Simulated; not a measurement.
Theory: DFT PBE, scalar-relativistic, plane waves, PAW.

Cutoff 420 eV; k points 6×6×6 on the computed 2-atom cell (Γ-centred); Gaussian smearing, width 0.02 eV; no spin polarisation.

```yaml
crystal:
  lattice:
    - [0.00617, 3.41619, 3.47256]
    - [3.41873, 0.01736, 3.46137]
    - [3.46714, 3.45342, -0.03105]
  atoms:
    - { symbol: Ca, position: [0.00947, 0.00813, 0.98805] }
    - { symbol: Se, position: [0.74053, 0.74187, 0.76195] }
```

Is this geometry at equilibrium? Which atom feels the largest force?

It isn't. Atom 1 (Ca) feels (0.05, 0.04, -0.32) eV/Å, 0.322 eV/Å in size, and symmetry-related atoms feel the same size.

Give all forces and the stress.

| atom | Fx | Fy | Fz |
| --- | --- | --- | --- |
| Ca1 | 0.046 | 0.037 | -0.317 |
| Se2 | -0.046 | -0.037 | 0.317 |
Stress (GPa, compression positive):
```
-3.14 -0.74  0.19
-0.74 -3.10  0.12
 0.19  0.12 -3.38
```

This zinc-blende form isn't the usual stable structure of the compound.

The PBE single point behind this (2 atoms in its input) took 26 s (wall time) on one thread (processor not recorded). The command was `dft run input.yaml --threads 1 --pin off --max-ram 1331MiB --backend cpu --events-out ev --progress --plain --runs-dir out`. The program was a development build.
